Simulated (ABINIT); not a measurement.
Crystal: BeSe.

```
Se Be
1.0
     0.00000    2.53500    2.53500
     2.53500    0.00000    2.53500
     2.53500    2.53500    0.00000
Se Be
1 1
Direct
  0.75000 0.75000 0.75000
  0.00000 0.00000 0.00000
```

Base run:

* Program: ABINIT 10.8.3 (patched build)
* Functional: AM05
* Potentials or basis: JTH PAW PBE v2.0
* Cutoff: 626 eV
* k mesh: 9 × 9 × 9
* Occupations: fermi-dirac, width 0.05 eV
* Spin: no spin polarisation

Its results: band gap on the k mesh 2.53 eV, indirect (least direct gap 4.64 eV); pressure 3.2 GPa.

Question: After a change of settings the same cell gave: band gap on the k mesh 2.68 eV, indirect (least direct gap 4.80 eV); pressure 7.0 GPa. Which change was it?
A. functional from AM05 to PW91
B. functional from AM05 to PBEsol
C. functional from AM05 to revPBE
D. functional from AM05 to WC

Answer: C.

revPBE binds less tightly than AM05, so the same cell stands under more pressure.

Caveats: the PAW data sets were made with another functional, which shifts forces and pressure a little; an odd mesh through Γ misses points on the zone boundary, where band edges often lie.

Timing: 8 timed runs behind this (inputs of 2 atoms) took 11 to 17 s of wall time each (median 13 s), on one thread of Arm Neoverse V1. For example: revPBE single point, 13 s; WC single point, 13 s; PBE single point, 13 s; AM05 single point, 16 s; PW91 single point, 17 s. This isn't a like-for-like benchmark. The hosts were shared, so the times are rough.
